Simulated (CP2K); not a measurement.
# ZrN (Fm-3m) in CP2K: further runs, part 2 of 3

CP2K 2026.2. Earlier steps stand in the parts before.

**3. Band structure, HLE16**

Input file zrn_bands.inp:

```
&GLOBAL
  PROJECT zrn_bands
  RUN_TYPE ENERGY_FORCE
  PRINT_LEVEL LOW
&END GLOBAL
&FORCE_EVAL
  METHOD QS
  STRESS_TENSOR ANALYTICAL
  &DFT
    BASIS_SET_FILE_NAME BASIS_MOLOPT
    POTENTIAL_FILE_NAME GTH_POTENTIALS
    &MGRID
      CUTOFF 450
      REL_CUTOFF 60
      NGRIDS 4
    &END MGRID
    &QS
      METHOD GPW
      EPS_DEFAULT 1.0E-10
    &END QS
    &KPOINTS
      SCHEME MONKHORST-PACK 10 10 10
      GAMMA_CENTERED T
      SYMMETRY T
      SYMMETRY_BACKEND SPGLIB
    &END KPOINTS
    &SCF
      SCF_GUESS ATOMIC
      EPS_SCF 1.0E-6
      MAX_SCF 100
      ADDED_MOS 13
      CHOLESKY OFF
      EPS_EIGVAL 1.0E-7
      &DIAGONALIZATION ON
        ALGORITHM STANDARD
      &END DIAGONALIZATION
      &MIXING ON
        METHOD BROYDEN_MIXING
        ALPHA 0.4
        BETA 1.5
        NBUFFER 8
      &END MIXING
      &SMEAR ON
        METHOD FERMI_DIRAC
        ELECTRONIC_TEMPERATURE [K] 580.226
      &END SMEAR
    &END SCF
    &XC
      &XC_FUNCTIONAL
        &GGA_XC_HLE16
        &END GGA_XC_HLE16
      &END XC_FUNCTIONAL
    &END XC
    &PRINT
      &KPOINTS ON
      &END KPOINTS
      &MULLIKEN ON
      &END MULLIKEN
      &MO ON
        ENERGIES T
        OCCUPATION_NUMBERS T
        &EACH
          QS_SCF 0
        &END EACH
        ADD_LAST NUMERIC
      &END MO
      &LOWDIN ON
      &END LOWDIN
      &HIRSHFELD ON
        SHAPE_FUNCTION DENSITY
      &END HIRSHFELD
      &BAND_STRUCTURE
        FILE_NAME bands.bs
        ADDED_MOS 2
        &KPOINT_SET
          UNITS B_VECTOR
          NPOINTS 6
          SPECIAL_POINT GAMMA 0.00000000 0.00000000 0.00000000
          SPECIAL_POINT X 0.50000000 0.00000000 0.50000000
          SPECIAL_POINT W 0.50000000 0.25000000 0.75000000
          SPECIAL_POINT K 0.37500000 0.37500000 0.75000000
          SPECIAL_POINT GAMMA 0.00000000 0.00000000 0.00000000
          SPECIAL_POINT L 0.50000000 0.50000000 0.50000000
          SPECIAL_POINT U 0.62500000 0.25000000 0.62500000
          SPECIAL_POINT W 0.50000000 0.25000000 0.75000000
          SPECIAL_POINT L 0.50000000 0.50000000 0.50000000
          SPECIAL_POINT K 0.37500000 0.37500000 0.75000000
        &END KPOINT_SET
        &KPOINT_SET
          UNITS B_VECTOR
          NPOINTS 6
          SPECIAL_POINT U 0.62500000 0.25000000 0.62500000
          SPECIAL_POINT X 0.50000000 0.00000000 0.50000000
        &END KPOINT_SET
      &END BAND_STRUCTURE
    &END PRINT
  &END DFT
  &SUBSYS
    &CELL
      ABC 3.2526911935 3.2526911934 3.2526911935
      ALPHA_BETA_GAMMA 60.0000000000 60.0000000008 60.0000000004
      PERIODIC XYZ
    &END CELL
    &COORD
      SCALED
      Zr  0.5000000000 0.5000000000 0.5000000000
      N   0.0000000000 0.0000000000 0.0000000000
    &END COORD
    &KIND Zr
      BASIS_SET DZVP-MOLOPT-SR-GTH-q12
      POTENTIAL GTH-PBE-q12
    &END KIND
    &KIND N
      BASIS_SET DZVP-MOLOPT-SR-GTH-q5
      POTENTIAL GTH-PBE-q5
    &END KIND
    &PRINT
      &ATOMIC_COORDINATES ON
      &END ATOMIC_COORDINATES
      &CELL ON
      &END CELL
    &END PRINT
  &END SUBSYS
  &PRINT
    &FORCES ON
    &END FORCES
    &STRESS_TENSOR ON
    &END STRESS_TENSOR
  &END PRINT
&END FORCE_EVAL
```

Potentials or basis: GTH_POTENTIALS Zr GTH-PBE-q12, N GTH-PBE-q5; DZVP-MOLOPT-SR-GTH basis.

Started as:

```sh
$ OMP_NUM_THREADS=1 cp2k.psmp -i zrn_bands.inp -o zrn_bands.out
```

zrn_bands.out:

```text

 CP2K| version string:                                       CP2K version 2026.2
 CP2K| Input file name                                             zrn_bands.inp

 GLOBAL| Force Environment number                                              1
 GLOBAL| Basis set file name                                        BASIS_MOLOPT
 GLOBAL| Potential file name                                      GTH_POTENTIALS
 GLOBAL| MM Potential file name                                     MM_POTENTIAL
 GLOBAL| Coordinate file name                                      __STD_INPUT__
 GLOBAL| Method name                                                        CP2K
 GLOBAL| Project name                                                  zrn_bands
 GLOBAL| Run type                                                   ENERGY_FORCE
 GLOBAL| FFT library                                                       FFTW3
 GLOBAL| Diagonalization library                                       ScaLAPACK
 GLOBAL| Cholesky decomposition library                                ScaLAPACK
 GLOBAL| DGEMM library                                                      BLAS
 GLOBAL| Direct generalized diagonalization requested                          F
[... 619 lines left out ...]
 KPOINTS| In units of b-vector [2pi/Bohr]
 KPOINTS| Special point     1           U     0.625000     0.250000     0.625000
 KPOINTS| Special point     2           X     0.500000     0.000000     0.500000

 ENERGY| Total FORCE_EVAL ( QS ) energy [hartree]            -59.042992889179239

 FORCES| Atomic forces [hartree/bohr]
 FORCES|   Atom     x               y               z               |f|
 FORCES|      1  7.23402937E-15  1.97609503E-14  1.28970699E-15   2.10829239E-14
 FORCES|      2  5.05239009E-16 -7.43537003E-15 -2.51087197E-15   7.86412563E-15
 FORCES| Sum     7.73926838E-15  1.23255803E-14 -1.22116498E-15
 FORCES| Total atomic force                                       1.46050487E-14

 STRESS| Analytical stress tensor [bar]
 STRESS|                        x                   y                   z
 STRESS|      x       -4.52228443874E+05   3.89134851131E+00   2.75751504820E+00
 STRESS|      y        3.89134851131E+00  -4.52231427490E+05   2.40189329868E+00
 STRESS|      z        2.75751504820E+00   2.40189329868E+00  -4.52233043723E+05
 STRESS| 1/3 Trace                                            -4.52230971696E+05
 STRESS| Determinant                                          -9.24870456609E+16

 STRESS| Eigenvectors and eigenvalues of the analytical stress tensor [bar]
 STRESS|                        1                   2                   3
 STRESS| Eigenvalues  -4.52234770345E+05  -4.52233882645E+05  -4.52224262097E+05
 STRESS|      x           0.017185390304     -0.659052109443      0.751900910625
 STRESS|      y          -0.596541020463      0.596743996237      0.536689308502
 STRESS|      z           0.802398575064      0.457762951750      0.382896339419
```

Hardware: 1 thread of Arm Neoverse V1, shared host.

What came out:

| Item | Value |
| --- | --- |
| Free energy | -1606.6415 eV |
| Pressure | -45.2 GPa |
| Band gap on the k mesh | none (metal or under the smearing width) |
| Mulliken charges | Zr +0.90; N -0.90 e |
| Hirshfeld charges | Zr +0.40; N -0.40 e |

Levels at the corners of the path, in eV from the Fermi level:
```tsv
point	band 5	band 6	band 7	band 8	band 9	band 10	band 11	band 12	band 13	band 14
Γ	-16.33	-2.83	-2.83	-2.83	-0.43	-0.43	-0.43	1.20	1.20	3.28
X	-15.87	-4.65	-3.33	-3.33	-3.20	2.76	3.84	3.84	4.30	9.70
W	-15.37	-5.46	-4.76	-4.76	0.91	0.91	3.85	3.95	5.28	11.88
K	-15.40	-5.44	-4.79	-4.59	-0.67	3.04	3.16	4.50	5.01	10.75
Γ	-16.33	-2.83	-2.83	-2.83	-0.43	-0.43	-0.43	1.20	1.20	3.28
L	-14.45	-7.42	-5.74	-5.74	2.62	2.62	2.68	5.59	6.86	6.86
U	-15.40	-5.44	-4.79	-4.59	-0.67	3.04	3.16	4.50	5.01	10.75
W	-15.37	-5.46	-4.76	-4.76	0.91	0.91	3.85	3.95	5.28	11.88
L	-14.45	-7.42	-5.74	-5.74	2.62	2.62	2.68	5.59	6.86	6.86
K	-15.40	-5.44	-4.79	-4.59	-0.67	3.04	3.16	4.50	5.01	10.75
U	-15.40	-5.44	-4.79	-4.59	-0.67	3.04	3.16	4.50	5.01	10.75
X	-15.87	-4.65	-3.33	-3.33	-3.20	2.76	3.84	3.84	4.30	9.70
```

Caveat: Mulliken charges move with the basis; the potentials were made for a functional far from this one; the cell as given lies far from equilibrium; the potentials were made for another functional, which shifts forces and pressure; the basis of atomic orbitals isn't converged, which shifts pressures, moduli and gaps.

**4. Band structure, PBE**

Edit zrn_bands.inp of step 3 so:

```diff
@@ -14,3 +14,3 @@
       REL_CUTOFF 60
-      NGRIDS 4
+      NGRIDS 5
     &END MGRID
@@ -18,3 +18,3 @@
       METHOD GPW
-      EPS_DEFAULT 1.0E-10
+      EPS_DEFAULT 1.0E-9
     &END QS
@@ -49,4 +49,6 @@
       &XC_FUNCTIONAL
-        &GGA_XC_HLE16
-        &END GGA_XC_HLE16
+        &GGA_X_PBE
+        &END GGA_X_PBE
+        &GGA_C_PBE
+        &END GGA_C_PBE
       &END XC_FUNCTIONAL
@@ -73,3 +75,3 @@
         FILE_NAME bands.bs
-        ADDED_MOS 2
+        ADDED_MOS 4
         &KPOINT_SET
@@ -99,4 +101,5 @@
     &CELL
-      ABC 3.2526911935 3.2526911934 3.2526911935
-      ALPHA_BETA_GAMMA 60.0000000000 60.0000000008 60.0000000004
+      A 3.2526911935 0.0000000000 0.0000000000
+      B 1.6263455967 2.8169132042 0.0000000000
+      C 1.6263455967 0.9389710681 2.6558112383
       PERIODIC XYZ
```

Started as:

```sh
$ OMP_NUM_THREADS=1 cp2k.psmp -i zrn_bands.inp -o zrn_bands.out
```

It converged, with:

| Item | Value |
| --- | --- |
| Free energy | -1556.5361 eV |
| Pressure | -1.3 GPa |
| Band gap on the k mesh | none (metal or under the smearing width) |
| Mulliken charges | Zr +0.66; N -0.66 e |
| Hirshfeld charges | Zr +0.33; N -0.33 e |

Levels at the corners of the path, in eV from the Fermi level:
```
point  band 6  band 7  band 8  band 9  band 10  band 11  band 12  band 13
    Γ   -2.71   -2.71   -2.71   -0.45    -0.45    -0.45     1.50     1.50
    X   -4.65   -3.52   -3.23   -3.23     3.26     4.39     4.39     4.81
    W   -5.47   -4.82   -4.82    0.99     0.99     4.40     4.48     5.78
    K   -5.55   -4.82   -4.51   -0.74     3.36     3.58     5.03     5.60
    Γ   -2.71   -2.71   -2.71   -0.45    -0.45    -0.45     1.50     1.50
    L   -7.70   -5.72   -5.72    2.99     2.99     3.01     5.00     7.56
    U   -5.55   -4.82   -4.51   -0.74     3.36     3.58     5.03     5.60
    W   -5.47   -4.82   -4.82    0.99     0.99     4.40     4.48     5.78
    L   -7.70   -5.72   -5.72    2.99     2.99     3.01     5.00     7.56
    K   -5.55   -4.82   -4.51   -0.74     3.36     3.58     5.03     5.60
    U   -5.55   -4.82   -4.51   -0.74     3.36     3.58     5.03     5.60
    X   -4.65   -3.52   -3.23   -3.23     3.26     4.39     4.39     4.81
```

Caveat: Mulliken charges move with the basis; the basis of atomic orbitals isn't converged, which shifts pressures, moduli and gaps.

(Continued in part 3 of 3.)
